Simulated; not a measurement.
## Two inputs for CaH4Cl2O2

This input was run with an electronic-structure code:

```yaml
crystal:
  lattice:
    - [5.893, 0.0, 0.0]
    - [0.0, 7.469, 0.0]
    - [0.0, 0.0, 12.07]
  atoms:
    - { symbol: Ca, position: [0.0, 0.2157, 0.25] }
    - { symbol: Ca, position: [0.5, 0.2843, 0.75] }
    - { symbol: Ca, position: [0.0, 0.7843, 0.75] }
    - { symbol: Ca, position: [0.5, 0.7157, 0.25] }
    - { symbol: H, position: [0.399, 0.2909, 0.0988] }
    - { symbol: H, position: [0.101, 0.2091, 0.5988] }
    - { symbol: H, position: [0.899, 0.2091, 0.9012] }
    - { symbol: H, position: [0.601, 0.2909, 0.4012] }
    - { symbol: H, position: [0.601, 0.7091, 0.9012] }
    - { symbol: H, position: [0.899, 0.7909, 0.4012] }
    - { symbol: H, position: [0.101, 0.7909, 0.0988] }
    - { symbol: H, position: [0.399, 0.7091, 0.5988] }
    - { symbol: H, position: [0.2498, 0.1461, 0.036] }
    - { symbol: H, position: [0.2502, 0.3539, 0.536] }
    - { symbol: H, position: [0.7498, 0.3539, 0.964] }
    - { symbol: H, position: [0.7502, 0.1461, 0.464] }
    - { symbol: H, position: [0.7502, 0.8539, 0.964] }
    - { symbol: H, position: [0.7498, 0.6461, 0.464] }
    - { symbol: H, position: [0.2502, 0.6461, 0.036] }
    - { symbol: H, position: [0.2498, 0.8539, 0.536] }
    - { symbol: Cl, position: [0.7275, 0.4509, 0.138] }
    - { symbol: Cl, position: [0.7725, 0.0491, 0.638] }
    - { symbol: Cl, position: [0.2275, 0.0491, 0.862] }
    - { symbol: Cl, position: [0.2725, 0.4509, 0.362] }
    - { symbol: Cl, position: [0.2725, 0.5491, 0.862] }
    - { symbol: Cl, position: [0.2275, 0.9509, 0.362] }
    - { symbol: Cl, position: [0.7725, 0.9509, 0.138] }
    - { symbol: Cl, position: [0.7275, 0.5491, 0.638] }
    - { symbol: O, position: [0.2645, 0.2107, 0.1082] }
    - { symbol: O, position: [0.2355, 0.2893, 0.6082] }
    - { symbol: O, position: [0.7645, 0.2893, 0.8918] }
    - { symbol: O, position: [0.7355, 0.2107, 0.3918] }
    - { symbol: O, position: [0.7355, 0.7893, 0.8918] }
    - { symbol: O, position: [0.7645, 0.7107, 0.3918] }
    - { symbol: O, position: [0.2355, 0.7107, 0.1082] }
    - { symbol: O, position: [0.2645, 0.7893, 0.6082] }
kpoints:
  mp_grid: { grid: [1, 1, 1] }
scf:
  occupations: { method: fermi_dirac, width: 0.02 }
hamiltonian:
  xc: pbe
  pseudopotentials: { kind: paw }
output:
  forces: true
  stress: true
  populations: true
  efg:
    quadrupole_moments_barn: { Ca: -0.0408, H: 0.00285783, Cl: -0.08112, O: -0.02558 }
    contact_densities: true
```

```sh
dft run input.yaml --threads 1 --pin off --max-ram 3072MiB --backend cpu --events-out ev --progress --plain --runs-dir out
```

It converged. Of its output the block on the nuclei alone is shown, without the SCF iterations, energies, forces and stress (one atom of each set):

```
--- PAW observables at the nuclei: V_zz in 10²¹ V/m², potentials from the cell's mean, atoms counted from 1 ---
  atom   1  Ca V_zz =    -2.902596   η = 0.0179   by run symmetry: allowed   C_q = +2.8635 MHz
            electrostatic potential = -2209.287437 V   contact ρ = 41252.819364 e/Å³
  atom   5  H  V_zz =    +3.234879   η = 0.1435   by run symmetry: allowed   C_q = +0.2235 MHz
            electrostatic potential = -34.176184 V   contact ρ = 2.815535 e/Å³
  atom  13  H  V_zz =    +3.186393   η = 0.1500   by run symmetry: allowed   C_q = +0.2202 MHz
            electrostatic potential = -34.206826 V   contact ρ = 2.814351 e/Å³
  atom  21  Cl V_zz =    -4.283884   η = 0.2667   by run symmetry: allowed   C_q = +8.4027 MHz
            electrostatic potential = -1772.102119 V   contact ρ = 24092.912053 e/Å³
  atom  29  O  V_zz =   -15.220406   η = 0.6919   by run symmetry: allowed   C_q = +9.4142 MHz
            electrostatic potential = -615.879203 V   contact ρ = 2154.477545 e/Å³
```

Problem. Can these gradients be trusted, and how do they compare with a run on standard settings?

Solution. Not as converged values. Against the standard input the change is `kpoints.mp_grid.grid`: [4, 3, 2] → [1, 1, 1]. A site carries the number of its first atom; V_zz in 10²¹ V/m².

| site | atom | V_zz standard | η standard | V_zz here | η here |
| --- | --- | --- | --- | --- | --- |
| Ca | 1 | -3.01 | 0.30 | -2.90 | 0.02 |
| H5 | 5 | 3.24 | 0.14 | 3.23 | 0.14 |
| H13 | 13 | 3.19 | 0.15 | 3.19 | 0.15 |
| Cl | 21 | -3.65 | 0.03 | -4.28 | 0.27 |
| O | 29 | -15.30 | 0.68 | -15.22 | 0.69 |

The largest change of V_zz is on Cl, from -3.65 to -4.28. In per cent, |V_zz| changes by -4 on Ca, 0 on H, +17 on Cl, -1 on O (all sites that start above 0.5). Where |V_zz| stays above 0.1, η moves most on Ca, from 0.30 to 0.02. SCF iterations: 7 and 7. In the changed run the k-mesh is coarser than the standard one, so its values aren't converged ones.

On the reference run: The largest force is 1.0 eV/Å, so the atoms aren't at the calculated equilibrium and relaxing them would move these values. The lattice is static: at room temperature water may turn and average the couplings of its hydrogen.

Of two timed runs behind this (inputs of 36 atoms), the shorter took 6.6 s of wall time and the longer 59 s, on one thread of Arm Neoverse V2. The hosts were shared with other jobs. The program was a development build.
